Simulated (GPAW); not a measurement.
Runs of GPAW 26.7.0 on Ti4S5. The cell holds a slab with vacuum, 9 atoms: a = 3.267 Å, b = 3.267 Å, c = 27.868 Å, α = 90.00°, β = 90.00°, γ = 120.00°. 

```csv
task,level,potentials or basis,cell,series job,gap on the mesh (eV),largest force (eV/Å),work function (eV)
single point,RPBE,"the program's PAW data sets (release 1.2.1) made for this functional, pw","the (0 0 1) slab of TiS, cut from the database cell, not relaxed",-,none,2.13,5.97
single point,revPBE,"the program's PAW data sets (release 1.2.1) made for this functional, pw","the (0 0 1) slab of TiS, cut from the database cell, not relaxed",-,none,2.12,5.97
single point,PBEsol,"PAW data sets generated in the run's folder for this functional, pw","the (0 0 1) slab of TiS, cut from the database cell, not relaxed",-,none,(c),6.11
single point,BEEF-vdW,"GPAW PAW data sets (gpaw-data 1.2.1), pw","the (0 0 1) slab of TiS, cut from the database cell, not relaxed",-,none,2.13,6.40
single point,LDA,"the program's PAW data sets (release 1.2.1) made for this functional, pw","the (0 0 1) slab of TiS, cut from the database cell, not relaxed",-,none,2.03,6.30
single point,WC,"PAW data sets generated in the run's folder for this functional, pw","the (0 0 1) slab of TiS, cut from the database cell, not relaxed",-,none,(a),(b)
single point,vdW-DF-cx,"GPAW PAW data sets (gpaw-data 1.2.1), pw","the (0 0 1) slab of TiS, cut from the database cell, not relaxed",-,none,2.03,6.19
```

Alike in all rows: no spin polarisation; k mesh 9 × 9 × 1; cutoff (eV) 450; smearing fermi-dirac 0.05 eV.

Q: Estimate the missing entries.

A: (a) 2.04; (b) 6.10; (c) 2.02.

Caveats: the PAW data sets were made with another functional, which shifts forces and pressure a little (some runs).

A gap of «none» marks a metal or a gap under the smearing width.

Runs at the PBE level aren't shown here.

Wall-clock times with 9 atoms in the input: LDA single point, 2.2 min; vdW-DF-cx single point, 2.3 min; WC single point, 2.3 min; revPBE single point, 2.3 min; PBEsol single point, 2.3 min; BEEF-vdW single point, 2.6 min; RPBE single point, 3.4 min. They ran on one thread of Arm Neoverse V1. This isn't a like-for-like benchmark. The hosts were shared with other jobs.
